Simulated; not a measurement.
# CuO (Tenorite) (C2/c): notebook, part 2 of 2

Earlier steps stand in the parts before.

## 4. Single point, BLYP+D3(BJ), 9.53 Å³/atom (volume scaled by 0.94)

input.yaml reads:

```yaml
crystal:
  lattice:
    - [2.2940437287, -1.6763657078, 0.0]
    - [2.2940437287, 1.6763657078, 0.0]
    - [-0.8326750593, 0.0, 4.9546185987]
  atoms:
    - { symbol: Cu, position: [0.5, 0.0, 0.5] }
    - { symbol: Cu, position: [0.0, 0.5, 0.0] }
    - { symbol: O, position: [0.4184, 0.5816, 0.75] }
    - { symbol: O, position: [0.5816, 0.4184, 0.25] }
hamiltonian:
  xc: blyp
  pseudopotentials: { kind: paw }
  dispersion: d3bj
kpoints:
  mp_grid: { grid: [10, 10, 5] }
scf:
  occupations: { method: fermi_dirac, width: 0.05 }
output:
  forces: true
  stress: true
  eigenvalues: true
  write_density: true
  write_potential: true
  elf: true
  volumetric_format: npy
```

Potentials or basis: built-in PAW.

Started as:

```console
$ dft run input.yaml --threads 2 --pin off --max-ram 5120MiB --backend cpu --events-out ev --progress --plain --runs-dir out
```

What it wrote:

```text
Warning: RAYON_NUM_THREADS=2 ignored (pool sized by the plan → 2); use --threads N
Engine: dft, aarch64-unknown-linux-gnu
Pseudopotentials: kind: paw
Pseudopotential: Cu, paw, valence charge 19, recommended cutoff 420 eV (normal), Cu.paw
Pseudopotential: O, paw, valence charge 6, recommended cutoff 420 eV (normal), O.paw
Functional definition: BLYP
  parameter beta = 0.0042
  parameter a = 0.04918
  parameter b = 0.132
  parameter c = 0.2533
  parameter d = 0.349
  exchange = b88_x(beta = beta)
  correlation = lyp_c(a = a, b = b, c = c, d = d)
Crystal: 4 atoms, lattice volume = 38.108 Å³
Basis set: ecut = 420 eV, 759 PW (Γ), exchange–correlation on 40×40×72 points (8 copies of the dense FFT grid, shifted against one another)
Bands: 30, of which v1, the nominal top of the filled ones, is band 25 counted from 1 (24 counted from 0)
Symmetry: 4 space group operations
Space group: C2/c (ITA 15), of the structure as read, at distance tolerance 3.4e-5 Å
k-points: 141 of 500
Non-local potential: Cu, projectors of the file, l = 0: 3, l = 1: 2, l = 2: 3, l = 3: 1
Non-local potential: O, projectors of the file, l = 0: 2, l = 1: 2, l = 2: 1
PAW form: soft (Blöchl's): semilocal exchange-correlation on the pseudo side does not see the compensation charge
PAW frozen core: Cu, regenerated for the run's functional, and the local potential with it (the file was generated under x = pbe(κ = 0.804, μ = 0.2195149727645171), c = pbe(β = 0.06672455060314922))
PAW frozen core: O, regenerated for the run's functional, and the local potential with it (the file was generated under x = pbe(κ = 0.804, μ = 0.2195149727645171), c = pbe(β = 0.06672455060314922))
PAW one-centre angular grid: Cu, 590 points (default); XC on 64 Gauss nodes
PAW one-centre angular grid: O, 110 points (default); XC on 64 Gauss nodes
Initial density: superposition of atomic densities (neutral atoms: chi_scale 0, normalization atom), corrected by the library's trained network
Initial wavefunctions: pseudopotential atomic-orbital guess
Functional: x = b88, c = lyp
SCF iter   1: F=—  HF=-14406.832107 eV  |F-HF|=—  |Δ(HF+E_count)|=         —  Δρ=2.15e-2  dr2=1.21e-1  ethr=1.77e-3  ⟨swp⟩=5.8  Hψ=14717  notcnv=0
preconditioner: auto → Kerker (q_TF=auto, 2.855 Å⁻¹)  [metal: Δε(μ)=0.003 eV  Ē_g=11.866 eV  σ=0.050 eV  W_gap=0.02  n_scr=18 (ndim 8)  ℏωp=35.1 eV  f_vac=0.000  D(μ)=2.32/eV (n_scr^D=26)]
SCF iter   2: F=—  HF=-14406.806055 eV  |F-HF|=—  |Δ(HF+E_count)|=   2.61e-2  Δρ=8.99e-3  dr2=2.46e-2  ethr=2.42e-4  ⟨swp⟩=2.2  Hψ=6385  notcnv=0
SCF iter   3: F=—  HF=-14406.800565 eV  |F-HF|=—  |Δ(HF+E_count)|=   5.49e-3  Δρ=2.17e-3  dr2=1.59e-3  ethr=4.92e-5  ⟨swp⟩=2.0  Hψ=7098  notcnv=0
SCF iter   4: F=—  HF=-14406.800326 eV  |F-HF|=—  |Δ(HF+E_count)|=   2.39e-4  Δρ=1.11e-3  dr2=3.72e-4  ethr=3.19e-6  ⟨swp⟩=2.1  Hψ=6137  notcnv=0
SCF iter   5: F=—  HF=-14406.800351 eV  |F-HF|=—  |Δ(HF+E_count)|=   2.49e-5  Δρ=2.29e-4  dr2=1.78e-5  ethr=7.45e-7  ⟨swp⟩=2.1  Hψ=6166  notcnv=0
SCF iter   6: F=—  HF=-14406.800378 eV  |F-HF|=—  |Δ(HF+E_count)|=   2.73e-5  Δρ=4.16e-5  dr2=4.06e-7  ethr=3.56e-8  ⟨swp⟩=2.0  Hψ=6181  notcnv=0
SCF iter   7: F=—  HF=-14406.800379 eV  |F-HF|=—  |Δ(HF+E_count)|=   3.97e-7  Δρ=2.09e-5  dr2=1.36e-7  ethr=2.00e-10  ⟨swp⟩=9.0  Hψ=29824  notcnv=0
SCF iter   8: F=-14406.800379 eV  HF=-14406.800379 eV  |F-HF|=7.38e-9  |Δ(HF+E_count)|=   3.77e-8  Δρ=3.62e-6  dr2=4.63e-9  ethr=2.00e-10  ⟨swp⟩=7.2  Hψ=25479  notcnv=0
SCF 1 converged in 8 iterations: F = -14406.800379 eV  dr2 = 4.63e-9
SCF converged after 8 iterations
Free energy (F): -14406.800379 eV
Harris-Foulkes:  -14406.800379 eV  (|F-HF|=7.38e-9)
Internal energy: -14406.781998 eV  (E = F + TS)
E sigma→0 (E₀):  -14406.791189 eV
Entropy (-TS):   -0.018380 eV (-4.595 meV/atom)
Fermi energy:    13.880787 eV
--- Per-component energies (eV) ---
  E_band       = -786.281689
  E_kinetic    = 949.471781
  E_local      = -9431.940353  (includes V_loc(G=0)·N_el)
  E_nonlocal   = 869.751955
  E_hartree    = 4103.007878
  E_xc         = -322.124595
  E_vxc        = -412.382170  (∫ρ·V_xc dr)
  E_paw        = -3667.073418  (= ΣΔE_a)
  E_vpaw       = -967.199908  (= ΣTr[D̂ρ^β])
  E_aug_tail   = 0.005410  (compensation charges beyond the density's cutoff)
  E_ewald      = -6905.291809
  E_disp       = -2.595294  (pairwise vdW)
  E_core_change = 0.006447  (= ΣΔE_core)
  E_smearing   = -0.018380  (= −TS)
  E_closure    = 0.000000  (closes the sum)
  Σ components = -14406.800379   (vs F -14406.800379, Δ=0.00e0)
--- Forces (eV/Å), atoms counted from 1 ---
  atom   1  Cu    -0.00000000     0.00000000     0.00000000
  atom   2  Cu     0.00000000     0.00000000    -0.00000000
  atom   3  O      0.00000000    -0.01541158     0.00000000
  atom   4  O      0.00000000     0.01541158     0.00000000
  max |Σ_I F_I| component: 1.73e-18 eV/Å
--- Stress (GPa, compression-positive) ---
       15.676348       0.000000      -3.101044
        0.000000      13.756848       0.000000
       -3.101050       0.000000      17.666017
  P = ⅓ Tr σ = 15.6997 GPa (156.997 kbar)
--- Band table (eV; the first three rows and the last of 141) ---
  k-point 0: bands = ["-98.7872", "-98.7862", "-56.4157", "-56.4155", "-56.3844", "-56.3726", "-55.9744", "-55.9737", "-6.6137", "-5.1105", "5.1162", "7.8073", "8.2168", "10.2092", "10.4262", "10.4546", "10.4550", "10.5640", "10.9072", "10.9531", "11.2109", "11.3941", "11.4636", "12.0028", "14.0746", "14.8684", "15.9507", "20.2323", "22.4056", "27.5387"]
  k-point 1: bands = ["-98.7871", "-98.7863", "-56.4156", "-56.4155", "-56.3833", "-56.3738", "-55.9743", "-55.9738", "-6.4942", "-5.2864", "5.5254", "7.8963", "8.2535", "9.5921", "9.8677", "9.9068", "10.6131", "10.7889", "11.0634", "11.1085", "11.3170", "11.5328", "11.7394", "11.8933", "14.0299", "14.6996", "16.4752", "19.6898", "23.2418", "27.5926"]
  k-point 2: bands = ["-98.7869", "-98.7866", "-56.4155", "-56.4155", "-56.3804", "-56.3768", "-55.9742", "-55.9739", "-6.1626", "-5.7061", "6.6184", "8.0684", "8.1205", "8.3264", "9.4424", "9.4974", "10.7643", "10.8570", "11.1496", "11.2443", "11.2975", "11.5439", "12.0278", "12.1541", "13.9989", "14.2971", "17.5770", "18.7074", "24.9739", "26.9360"]
  k-point 140: bands = ["-98.7849", "-98.7847", "-56.4335", "-56.4317", "-56.3788", "-56.3764", "-55.9857", "-55.9845", "-5.0386", "-4.9305", "6.4967", "7.0490", "7.7250", "7.8284", "8.2325", "8.6250", "10.7032", "11.0209", "11.3494", "11.3703", "11.9234", "11.9371", "12.3570", "12.4866", "13.1678", "13.8640", "18.5761", "19.7936", "22.8688", "23.6438"]
```

rho_z.tsv:

```text
# z_ang	rho[e/angstrom^3]
# format = dft-planar-average/11
# lattice	2.294043729	-1.676365708	0.000000000
# lattice	2.294043729	1.676365708	0.000000000
# lattice	-0.832675059	0.000000000	4.954618599
# sites	4
# site	29	0.730684335	-0.838182854	2.477309299
# site	29	1.147021864	0.838182854	0.000000000
# site	8	1.669537434	0.273582884	3.715963949
# site	8	2.085874964	-0.273582884	1.238654650
0.000000	3.486599e0
0.139558	2.988573e0
0.279117	1.957060e0
0.418675	1.110502e0
0.558233	6.786106e-1
0.697792	5.568026e-1
[... 28 lines left out ...]
4.744984	1.957060e0
4.884543	2.988573e0
```

v_z.tsv:

```text
# z_ang	v_es[eV]	v_tot[eV]
# format = dft-planar-average/11
# xc	blyp
# density_cutoff_ev	1680
# datasets	Cu=:simpson_from_first_knot:soft:shift=-770083	O=:simpson_from_first_knot:soft:shift=-70409
# lattice	2.294043729	-1.676365708	0.000000000
# lattice	2.294043729	1.676365708	0.000000000
# lattice	-0.832675059	0.000000000	4.954618599
# sites	4
# site	29	0.730684335	-0.838182854	2.477309299
# site	29	1.147021864	0.838182854	0.000000000
# site	8	1.669537434	0.273582884	3.715963949
# site	8	2.085874964	-0.273582884	1.238654650
0.000000	1.175352e0	-1.038618e1
0.139558	1.591075e0	-9.873657e0
0.279117	2.817774e0	-8.399831e0
0.418675	4.884547e0	-6.080169e0
0.558233	7.204868e0	-3.642411e0
0.697792	8.510049e0	-2.392990e0
[... 28 lines left out ...]
4.744984	2.817774e0	-8.399831e0
4.884543	1.591075e0	-9.873657e0
```

Run time: 7 s. Hardware: 2 threads of Arm Neoverse V1, shared host; peak memory 0.4 GiB.

Results:

```yaml
Free_energy: -14406.8004 eV
Pressure: 15.7 GPa
Largest_force: 0.015 eV/Å
Band_gap_on_the_k_mesh: none (metal or under the smearing width)
```

Caveat: the pressure holds a Pulay correction of +0.9 GPa for the finite cutoff; the run has no spin polarisation; semilocal functionals often make such compounds metallic where correlation or magnetic order opens a gap, which also shifts bond lengths; pairwise dispersion overbinds metals, which lowers pressure and volume; the PAW data sets come from PBE, with cores solved anew for the run's functional, which leaves a small shift of forces and pressure.

## 5. Single point, BLYP+D3(BJ), 9.73 Å³/atom (volume scaled by 0.96)

Changes to input.yaml since step 4:

```diff
@@ -2,5 +2,5 @@
   lattice:
-    - [2.2940437287, -1.6763657078, 0.0]
-    - [2.2940437287, 1.6763657078, 0.0]
-    - [-0.8326750593, 0.0, 4.9546185987]
+    - [2.3101994985, -1.6881714891, 0.0]
+    - [2.3101994985, 1.6881714891, 0.0]
+    - [-0.8385391614, 0.0, 4.9895114286]
   atoms:
```

Started as:

```console
$ dft run input.yaml --threads 2 --pin off --max-ram 5120MiB --backend cpu --events-out ev --progress --plain --runs-dir out
```

It took 7 s on 2 threads of Arm Neoverse V1, shared host; peak memory 0.41 GiB.

The run converged. Its results:

- Free energy: -14406.8676 eV
- Pressure: 10.9 GPa
- Largest force: 0.093 eV/Å
- Band gap on the k mesh: none (metal or under the smearing width)

Caveat: the pressure holds a Pulay correction of +0.9 GPa for the finite cutoff; the run has no spin polarisation; semilocal functionals often make such compounds metallic where correlation or magnetic order opens a gap, which also shifts bond lengths; pairwise dispersion overbinds metals, which lowers pressure and volume; the PAW data sets come from PBE, with cores solved anew for the run's functional, which leaves a small shift of forces and pressure.

## 6. Single point, BLYP+D3(BJ), 9.93 Å³/atom (volume scaled by 0.98)

Changes to input.yaml since step 5:

```diff
@@ -2,5 +2,5 @@
   lattice:
-    - [2.3101994985, -1.6881714891, 0.0]
-    - [2.3101994985, 1.6881714891, 0.0]
-    - [-0.8385391614, 0.0, 4.9895114286]
+    - [2.3261324123, -1.699814419, 0.0]
+    - [2.3261324123, 1.699814419, 0.0]
+    - [-0.8443223728, 0.0, 5.0239229397]
   atoms:
```

Potentials or basis: built-in PAW.

Started as:

```console
$ dft run input.yaml --threads 2 --pin off --max-ram 5120MiB --backend cpu --events-out ev --progress --plain --runs-dir out
```

Wall time 6.9 s (2 threads of Arm Neoverse V1, shared host); peak memory 0.41 GiB.

It converged, with:

* Free energy: -14406.9118 eV
* Pressure: 6.6 GPa
* Largest force: 0.165 eV/Å
* Band gap on the k mesh: none (metal or under the smearing width)

Caveat: the pressure holds a Pulay correction of +0.9 GPa for the finite cutoff; the run has no spin polarisation; semilocal functionals often make such compounds metallic where correlation or magnetic order opens a gap, which also shifts bond lengths; pairwise dispersion overbinds metals, which lowers pressure and volume; the PAW data sets come from PBE, with cores solved anew for the run's functional, which leaves a small shift of forces and pressure.

## 7. Single point, BLYP+D3(BJ), 10.13 Å³/atom

Changes to input.yaml since step 6:

```diff
@@ -2,5 +2,5 @@
   lattice:
-    - [2.3261324123, -1.699814419, 0.0]
-    - [2.3261324123, 1.699814419, 0.0]
-    - [-0.8443223728, 0.0, 5.0239229397]
+    - [2.34185, -1.7113, 0.0]
+    - [2.34185, 1.7113, 0.0]
+    - [-0.8500274268, 0.0, 5.0578693947]
   atoms:
@@ -22,5 +22 @@
   eigenvalues: true
-  write_density: true
-  write_potential: true
-  elf: true
-  volumetric_format: npy
```

Started as:

```console
$ dft run input.yaml --threads 2 --pin off --max-ram 5120MiB --backend cpu --events-out ev --progress --plain --runs-dir out
```

Wall time 5 s (2 threads of Arm Neoverse V1, shared host); peak memory 0.4 GiB.

The run converged. Its results:

- Free energy: -14406.9356 eV
- Pressure: 2.8 GPa
- Largest force: 0.231 eV/Å
- Band gap on the k mesh: none (metal or under the smearing width)

Caveat: the pressure holds a Pulay correction of +0.9 GPa for the finite cutoff; the run has no spin polarisation; semilocal functionals often make such compounds metallic where correlation or magnetic order opens a gap, which also shifts bond lengths; pairwise dispersion overbinds metals, which lowers pressure and volume; the PAW data sets come from PBE, with cores solved anew for the run's functional, which leaves a small shift of forces and pressure.

## 8. Single point, BLYP+D3(BJ), 10.34 Å³/atom (volume scaled by 1.02)

Changes to input.yaml since step 7:

```diff
@@ -2,5 +2,5 @@
   lattice:
-    - [2.34185, -1.7113, 0.0]
-    - [2.34185, 1.7113, 0.0]
-    - [-0.8500274268, 0.0, 5.0578693947]
+    - [2.3573593924, -1.7226334429, 0.0]
+    - [2.3573593924, 1.7226334429, 0.0]
+    - [-0.8556569116, 0.0, 5.0913661947]
   atoms:
@@ -22 +22,5 @@
   eigenvalues: true
+  write_density: true
+  write_potential: true
+  elf: true
+  volumetric_format: npy
```

Started as:

```console
$ dft run input.yaml --threads 2 --pin off --max-ram 5120MiB --backend cpu --events-out ev --progress --plain --runs-dir out
```

Run time: 7.1 s. Hardware: 2 threads of Arm Neoverse V1, shared host; peak memory 0.41 GiB.

It converged, with:

```yaml
Free_energy: -14406.9411 eV
Pressure: -0.6 GPa
Largest_force: 0.291 eV/Å
Band_gap_on_the_k_mesh: none (metal or under the smearing width)
```

Caveat: the pressure holds a Pulay correction of +0.9 GPa for the finite cutoff; the run has no spin polarisation; semilocal functionals often make such compounds metallic where correlation or magnetic order opens a gap, which also shifts bond lengths; pairwise dispersion overbinds metals, which lowers pressure and volume; the PAW data sets come from PBE, with cores solved anew for the run's functional, which leaves a small shift of forces and pressure.

## 9. Single point, BLYP+D3(BJ), 10.54 Å³/atom (volume scaled by 1.04)

Changes to input.yaml since step 8:

```diff
@@ -2,5 +2,5 @@
   lattice:
-    - [2.3573593924, -1.7226334429, 0.0]
-    - [2.3573593924, 1.7226334429, 0.0]
-    - [-0.8556569116, 0.0, 5.0913661947]
+    - [2.3726673498, -1.7338196878, 0.0]
+    - [2.3726673498, 1.7338196878, 0.0]
+    - [-0.861213281, 0.0, 5.1244279405]
   atoms:
@@ -22,5 +22 @@
   eigenvalues: true
-  write_density: true
-  write_potential: true
-  elf: true
-  volumetric_format: npy
```

Potentials or basis: built-in PAW.

Started as:

```console
$ dft run input.yaml --threads 2 --pin off --max-ram 5120MiB --backend cpu --events-out ev --progress --plain --runs-dir out
```

Run time: 5.1 s. Hardware: 2 threads of Arm Neoverse V1, shared host; peak memory 0.41 GiB.

It converged, with:

```
Free energy            : -14406.9302 eV
Pressure               : -3.7 GPa
Largest force          : 0.346 eV/Å
Band gap on the k mesh : none (metal or under the smearing width)
```

Caveat: the pressure holds a Pulay correction of +0.8 GPa for the finite cutoff; the run has no spin polarisation; semilocal functionals often make such compounds metallic where correlation or magnetic order opens a gap, which also shifts bond lengths; pairwise dispersion overbinds metals, which lowers pressure and volume; the PAW data sets come from PBE, with cores solved anew for the run's functional, which leaves a small shift of forces and pressure.

## 10. Single point, BLYP+D3(BJ), 10.74 Å³/atom (volume scaled by 1.06)

Changes to input.yaml since step 9:

```diff
@@ -2,5 +2,5 @@
   lattice:
-    - [2.3726673498, -1.7338196878, 0.0]
-    - [2.3726673498, 1.7338196878, 0.0]
-    - [-0.861213281, 0.0, 5.1244279405]
+    - [2.3877802882, -1.744863423, 0.0]
+    - [2.3877802882, 1.744863423, 0.0]
+    - [-0.8666988638, 0.0, 5.157068489]
   atoms:
@@ -22 +22,5 @@
   eigenvalues: true
+  write_density: true
+  write_potential: true
+  elf: true
+  volumetric_format: npy
```

Started as:

```console
$ dft run input.yaml --threads 2 --pin off --max-ram 5120MiB --backend cpu --events-out ev --progress --plain --runs-dir out
```

It took 7.1 s on 2 threads of Arm Neoverse V1, shared host; peak memory 0.41 GiB.

The run converged. Its results:

```yaml
Free_energy: -14406.9047 eV
Pressure: -6.4 GPa
Largest_force: 0.396 eV/Å
Band_gap_on_the_k_mesh: none (metal or under the smearing width)
```

Caveat: the pressure holds a Pulay correction of +0.8 GPa for the finite cutoff; the run has no spin polarisation; semilocal functionals often make such compounds metallic where correlation or magnetic order opens a gap, which also shifts bond lengths; pairwise dispersion overbinds metals, which lowers pressure and volume; the PAW data sets come from PBE, with cores solved anew for the run's functional, which leaves a small shift of forces and pressure.

## 11. Equation of state, BLYP+D3(BJ)

No new run: the results of the series are fitted here.

What came out:

```yaml
Equilibrium_volume: 10.30 Å³/atom
Bulk_modulus_at_fixed_shape_and_positions: 167 GPa
Pressure_derivative_of_the_bulk_modulus: 4.7
```

Energy against volume, from the lowest point:
```tsv
volume (Å³/atom)	energy (meV/atom)
9.527	35.19
9.730	18.38
9.932	7.32
10.135	1.38
10.338	0.00
10.540	2.73
10.743	9.10
```

Caveat: the potentials were made for another functional, which shifts forces and pressure; the cell was scaled at fixed shape and fractional positions, which overstates the stiffness of a crystal with free parameters, most of all of layers and chains; the run has no spin polarisation.

## 12. Overview

| task | level | U | points for each segment of the path | hubbard projectors | double counting | gap on the mesh (eV) | pressure (GPa) | largest force (eV/Å) |
| --- | --- | --- | --- | --- | --- | --- | --- | --- |
| density of states | LDA | - | - | - | - | none | -9.6 | 0.47 |
| band structure | PBE+U | Cu d U = 5.3 eV | 14 | ortho-atomic (the default) | fll (the default) | none | 8.3 | 0.13 |
| equation of state | BLYP+D3(BJ) | - | - | - | - | - | - | - |

Alike in all rows: potentials or basis built-in PAW; no spin polarisation; cell as given; k mesh 10 × 10 × 5; cutoff (eV) 420; smearing fermi-dirac 0.05 eV.

Caveats: the run has no spin polarisation; semilocal functionals often make such compounds metallic where correlation or magnetic order opens a gap, which also shifts bond lengths (some runs); the PAW data sets come from PBE, with cores solved anew for the run's functional, which leaves a small shift of forces and pressure (some runs); U without spin polarisation on a metal has little footing (some runs); the potentials were made for another functional, which shifts forces and pressure (some runs); the cell was scaled at fixed shape and fractional positions, which overstates the stiffness of a crystal with free parameters, most of all of layers and chains (some runs).

Total energies depend on the potentials used, so only differences within one code and one set of settings carry meaning.
